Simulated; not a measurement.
# Nb3Pd: what symmetry allows forces and stress to be

```xyz
4
Lattice="1.7226 -2.2174 0.0000 1.7226 2.2174 0.0000 0.0000 0.0000 9.0767" Properties=species:S:1:pos:R:3 pbc="T T T"
Nb    1.7226    0.0000    6.9002
Nb    0.0000    0.0000    4.5384
Nb    1.7226    0.0000    2.5515
Pd    0.0000    0.0000    0.0000
```

Computed with DFT PBE, scalar-relativistic, plane waves, PAW.

Settings: cutoff 420 eV, Γ-centred mesh 14×14×4 on the computed 4-atom cell, Gaussian smearing of 0.10 eV; no spin polarisation.

This distorted cell has space group Cmm2, with 4 operations.

Question: Without a calculation: in which directions can each atom feel a force?

Answer: A force must be left unchanged by every operation that keeps its atom in place, so it lies in the space that those operations leave fixed. Atoms that the group maps onto each other feel forces of one size.
```json
{"atom": "Nb1", "site symmetry": "mm2", "operations at the site": "4", "equivalent to atom": "1", "allowed force (Cartesian)": "along (0.00, 0.00, 1.00)"}
{"atom": "Nb2", "site symmetry": "mm2", "operations at the site": "4", "equivalent to atom": "2", "allowed force (Cartesian)": "along (0.00, 0.00, 1.00)"}
{"atom": "Nb3", "site symmetry": "mm2", "operations at the site": "4", "equivalent to atom": "3", "allowed force (Cartesian)": "along (0.00, 0.00, 1.00)"}
{"atom": "Pd4", "site symmetry": "mm2", "operations at the site": "4", "equivalent to atom": "4", "allowed force (Cartesian)": "along (0.00, 0.00, 1.00)"}
```

That leaves 4 independent force components of 12, tied by 1 condition that the forces sum to zero, so 3 remain. A relaxation in this cell that keeps the symmetry moves the atoms in these directions alone.

Question: And the stress tensor?

Answer: It must be invariant under the point group, which leaves 3 independent components: yz, xz, xy vanish.

Question: Do the computed values obey this?

Answer: Yes. Forces (eV/Å):
```
Nb1  0.000  0.000  0.401
Nb2  0.000  0.000  2.277
Nb3  0.000  0.000 -3.361
Pd4  0.000  0.000  0.683
```

Stress (GPa, compression positive, xx yy zz yz xz xy): 0.76 8.08 5.61 0.00 0.00 0.00. The program imposes the same operations on density, forces and stress, so this confirms the analysis and is no independent test of the calculation.

Spin polarisation was left out, and a magnetic state may lie lower.

Cost: the PBE single point behind this (4 atoms in its input) took 30 s of wall time on one thread (processor not recorded). Command: `dft run input.yaml --threads 1 --pin off --max-ram 1331MiB --backend cpu --events-out ev --progress --plain --runs-dir out`. The program was a development build.
